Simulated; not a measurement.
# BeB2C2: field gradients at two levels of theory

Cell: a Materials Project structure (computed, not necessarily an observed phase), atoms as given.

Space group Pmmn:1 (No. 59); a = 5.4340, b = 6.1330, c = 4.7015 Å.

```csv
site,Wyckoff,site symmetry,x,y,z
Be,4e,m..,0.5000,0.7967,0.1836
B5,2b,mm2,0.0000,0.5000,0.4786
B6,4f,.m.,0.7483,0.5000,0.9918
B7,2a,mm2,0.0000,0.0000,0.4993
C13,4f,.m.,0.2568,0.0000,0.3398
C16,2a,mm2,0.5000,0.5000,0.1660
C18,2b,mm2,0.5000,0.0000,0.8553
```

One atom of each set is listed.

First run. The numbers come from a DFT calculation (PBE, plane waves and PAW, scalar-relativistic, 420 eV cutoff, Γ-centred 5×5×6 k-points, Fermi–Dirac smearing 0.02 eV).

| site | V_zz (10²¹ V/m²) | η |
| --- | --- | --- |
| Be | -0.12 | 0.11 |
| B5 | 2.73 | 0.03 |
| B6 | 2.71 | 0.16 |
| B7 | 3.74 | 0.11 |
| C13 | 3.41 | 0.15 |
| C16 | 2.01 | 0.06 |
| C18 | 3.75 | 0.23 |

Second run. The same atoms and settings, except that the functional is r2SCAN and the cutoff is 500 eV.

Question: What does the second run give?

Answer: 

```json
{"site": "Be", "V_zz": "-0.13", "η": "0.10", "change of V_zz": "-0.01"}
{"site": "B5", "V_zz": "2.77", "η": "0.05", "change of V_zz": "+0.04"}
{"site": "B6", "V_zz": "2.75", "η": "0.14", "change of V_zz": "+0.04"}
{"site": "B7", "V_zz": "3.80", "η": "0.11", "change of V_zz": "+0.06"}
{"site": "C13", "V_zz": "3.35", "η": "0.13", "change of V_zz": "-0.06"}
{"site": "C16", "V_zz": "1.87", "η": "0.05", "change of V_zz": "-0.14"}
{"site": "C18", "V_zz": "3.70", "η": "0.22", "change of V_zz": "-0.05"}
```

The largest change of V_zz is on C16, from 2.01 to 1.87. In per cent, |V_zz| changes by +2 on B, -7 to -1 on C (all sites that start above 0.5).

For the first run: With a gap of 0.4 eV on this mesh, small gradients can still move by 0.1 × 10²¹ V/m² or more as the k-mesh gets denser.
For the second run: With a gap of 0.6 eV on this mesh, small gradients can still move by 0.1 × 10²¹ V/m² or more as the k-mesh gets denser.

Of two timed runs behind this (inputs of 20 atoms), the shorter took 27 s of wall time and the longer 44 s, on one thread of Intel Xeon Platinum 8375C (Ice Lake). Launch command: `dft run input.yaml --threads 1 --pin off --max-ram 2560MiB --backend cpu --events-out ev --progress --plain --runs-dir out`. The hosts were shared with other jobs. The program was a development build.
